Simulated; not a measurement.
ZnO: generalised stacking fault

Theory: DFT PBE, scalar-relativistic, plane waves, PAW. Settings: plane waves to 420 eV, k-mesh 9×9×3 (Γ-centred), Gaussian smearing 0.05 eV. No spin polarisation. Energies are free energies at this smearing, counted from the undisturbed cell; pressure is positive in compression.

The undisturbed cell (relaxed at this level):

```
Zn O
1.0
    -1.63974   -2.84011    0.00000
     1.63974   -2.84011    0.00000
     0.00000    0.00000   10.58626
Zn O
4 4
Direct
  0.66667 0.66667 0.90520
  0.66667 0.66667 0.40520
  0.33333 0.33333 0.15520
  0.33333 0.33333 0.65520
  0.66667 0.66667 0.09475
  0.66667 0.66667 0.59475
  0.33333 0.33333 0.34475
  0.33333 0.33333 0.84475
```

The cut lies on the cell's a–b face, a (0 0 1) plane (indices in the standard cell, whose axes needn't be the Cartesian ones shown) of area 9.31 Å², between layers 2.01 Å apart. Vector c is tilted by f times 1·a + 0·b (length 3.279 Å) with the atoms' Cartesian places fixed: one unrelaxed fault a cell.

```
     f  γ (mJ/m²)
0.0000          0
0.1000         71
0.2000        292
0.3000        629
0.4000        950
0.5000       1085
```

(1) Predict the gap on the mesh (eV) at each point.

## Answers

(1)
| f | gap on the mesh (eV) |
| --- | --- |
| 0.0000 | 0.74 |
| 0.1000 | 0.73 |
| 0.2000 | 0.68 |
| 0.3000 | 0.57 |
| 0.4000 | 0.45 |
| 0.5000 | 0.40 |

Cost: 6 runs of about 4.3 core-minutes in all, on Arm Neoverse V2 (shared hosts).